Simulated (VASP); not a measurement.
Here is a VASP 6.6.1 calculation.

File INCAR:

```
PREC     = Accurate       # precision mode
ENCUT    = 600            # plane-wave cutoff, eV
EDIFF    = 1E-6           # SCF threshold, eV
ISMEAR   = 1              # smearing method
SIGMA    = 0.1            # smearing width, eV
LREAL    = F              # projectors in reciprocal space
LASPH    = T              # aspherical terms in the spheres
NELM     = 80             # most SCF steps
ALGO     = Normal         # electronic algorithm
ISIF     = 3              # what is computed and relaxed
LWAVE    = F              # write WAVECAR
LCHARG   = F              # write CHGCAR
GGA      = PE             # functional
IBRION   = 2              # ionic algorithm
NSW      = 90             # ionic steps
EDIFFG   = -0.01          # ionic threshold
```

File KPOINTS:

```
Automatic mesh
0
Gamma
  15 15 13
```

Contents of POSCAR:

```
TaS2
1.0
    1.6688130158      0.9634896439      6.3284135830
   -1.6688130158      0.9634896439      6.3284135830
    0.0000000000     -1.9269792878      6.3284135830
Ta S
1 2
Direct
    0.8332510100      0.8332510100      0.8332510100
    0.4181949200      0.4181949200      0.4181949200
    0.5815540700      0.5815540700      0.5815540700
```

Potentials or basis: VASP PAW PBE potentials, release 64 (Ta_pv, S).

Launch:

```sh
$ cat potpaw_PBE.64/Ta_pv/POTCAR potpaw_PBE.64/S/POTCAR > POTCAR
$ mpirun -np 1 vasp_std > vasp.out
```

Problem. What does it give for the space group after relaxing (to 0.05 Å)?

Solution. R3m (No. 160).

Problem. What does it give for the relaxed volume?

Solution. 22.79 Å³/atom.

Problem. Estimate the relaxed cell.

Solution. a = 7.334 Å, b = 7.334 Å, c = 7.334 Å, α = 26.33°, β = 26.33°, γ = 26.33°.

Step by step:
| step | energy change (eV) | largest force (eV/Å) | pressure (GPa) | volume (Å³) |
| --- | --- | --- | --- | --- |
| 1 | 0.0000 | 0.1916 | 1.41 | 61.05 |
| 2 | 0.0071 | 0.4748 | -2.43 | 62.64 |
| 3 | -0.0041 | 0.0670 | -0.10 | 61.65 |
| 4 | -0.0051 | 0.0828 | 0.08 | 61.64 |
| 5 | -0.0055 | 0.1014 | 0.29 | 61.64 |
| 6 | -0.0062 | 0.0968 | 0.29 | 61.77 |
| 7 | -0.0080 | 0.0866 | 0.24 | 62.15 |
| 8 | -0.0109 | 0.0660 | 0.17 | 62.93 |
| 9 | -0.0144 | 0.0257 | 0.15 | 64.49 |
| 10 | -0.0138 | 0.1969 | 0.40 | 67.62 |
| 11 | -0.0146 | 0.1309 | 0.12 | 68.01 |
| 12 | -0.0149 | 0.0433 | -0.24 | 68.54 |
| 13 | -0.0151 | 0.0362 | -0.15 | 68.48 |
| 14 | -0.0154 | 0.0260 | 0.06 | 68.34 |
| 15 | -0.0154 | 0.0107 | 0.01 | 68.36 |
| 16 | -0.0154 | 0.0050 | -0.01 | 68.37 |

Spin-orbit coupling is left out, which matters for the levels of Ta.

Run time: the PBE cell relaxation behind this (3 atoms in its input) took 3.1 h on one MPI rank of Intel Xeon 6975P-C (Granite Rapids). The host was shared, so the time is rough.
